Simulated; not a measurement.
The system is TaMoW.

```
W Ta Mo
1.0
     0.00000    2.28605    6.74685
     1.60195    0.00000    6.74685
     1.60195    2.28605    0.00000
W Ta Mo
1 1 1
Direct
  0.33609 0.33609 0.66391
  0.66631 0.66631 0.33369
  0.99760 0.99760 0.00240
```

The cell comes from a database or a generator and needn't be the stable form of this composition.

Base run:

* Program: an electronic-structure code
* Functional: PBEsol
* Potentials or basis: all-electron LAPW, scalar-relativistic
* Cutoff: 257 eV (chosen from the basis error)
* Basis error allowed: 0.002 eV/atom
* k mesh: 10 × 10 × 10
* Occupations: fermi-dirac, width 0.05 eV
* Spin: no spin polarisation

Its results: pressure -6.0 GPa; largest force 0.030 eV/Å.

The run is repeated on the same cell with these changes: functional from PBEsol to r2SCAN. What comes out?

Pressure -1.6 GPa; largest force 0.033 eV/Å.

Wall-clock times with 3 atoms in the input: PBEsol band structure, 3.4 min; r2SCAN band structure, 3.7 min. They ran on 2 threads of Arm Neoverse V1. This isn't a like-for-like benchmark. The hosts were shared, so the times are rough. The program was a development build.
